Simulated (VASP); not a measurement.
Wanted: the native input for a VASP 6.6.1 run.

```
Task                   : relaxation of cell and atoms
Functional             : LDA
Potentials or basis    : VASP PAW LDA potentials, release 64 (Sr_sv, Al, Si)
Cutoff                 : 600 eV
k mesh                 : 12 × 12 × 8
Occupations            : methfessel-paxton, width 0.1 eV
Spin                   : no spin polarisation
Further INCAR settings : ALGO = Normal; EDIFF = 1e-07; IBRION = 2; EDIFFG = -0.005; NSW = 90; ISIF = 3
```

The structure of SrAlSi lies in POSCAR:

```
SrAlSi                                  
1.0
    4.2077043269      0.0000000000      0.0000000000
   -2.1038521634      3.6439788387     -0.0000000000
    0.0000000000     -0.0000000000      4.5827123605
  Sr              Al              Si            
     1     1     1
Direct
     0.0000000000000000    0.0000000000000000    0.0000000000000000
     0.6666666699999979    0.3333333300000021    0.5000000000000000
     0.3333333300000021    0.6666666699999979    0.5000000000000000
```

Measurements of this composition are mostly on another form, of space group No. 191.

The input as run:

INCAR

```
ALGO = Normal
EDIFF = 1E-7
EDIFFG = -0.005
ENCUT = 600
IBRION = 2
ISIF = 3
ISMEAR = 1
KPAR = 2
LASPH = True
LCHARG = False
LREAL = False
LWAVE = False
NELM = 80
NSW = 90
PREC = Accurate
SIGMA = 0.1
```

KPOINTS

```
k-points
0
Gamma
  12 12 8
```

Potentials or basis: VASP PAW LDA potentials, release 64 (Sr_sv, Al, Si).

Command:

```bash
$ cat potpaw_LDA.64/Sr_sv/POTCAR potpaw_LDA.64/Al/POTCAR potpaw_LDA.64/Si/POTCAR > POTCAR
$ mpirun -np 2 vasp_std > vasp.out
```

It gave:

```yaml
Relaxed_volume: 23.44 Å³/atom
Relaxed_cell: a = 4.209 Å, b = 4.209 Å, c = 4.583 Å, α = 90.00°, β = 90.00°, γ = 120.00°
Space_group_after_relaxing_to_0.05_Å: P-6m2 (No. 187)
Energy_gained_by_relaxing: 0.0 meV/atom
Ionic_steps: 2
Pressure_after_relaxing: 0.0 GPa
Band_gap_on_the_k_mesh: none (metal or under the smearing width)
```

Wall time 85 s on 2 MPI ranks on AMD EPYC 7R13 Processor (Zen 3) (shared host), peak memory 0.24 GiB a rank.
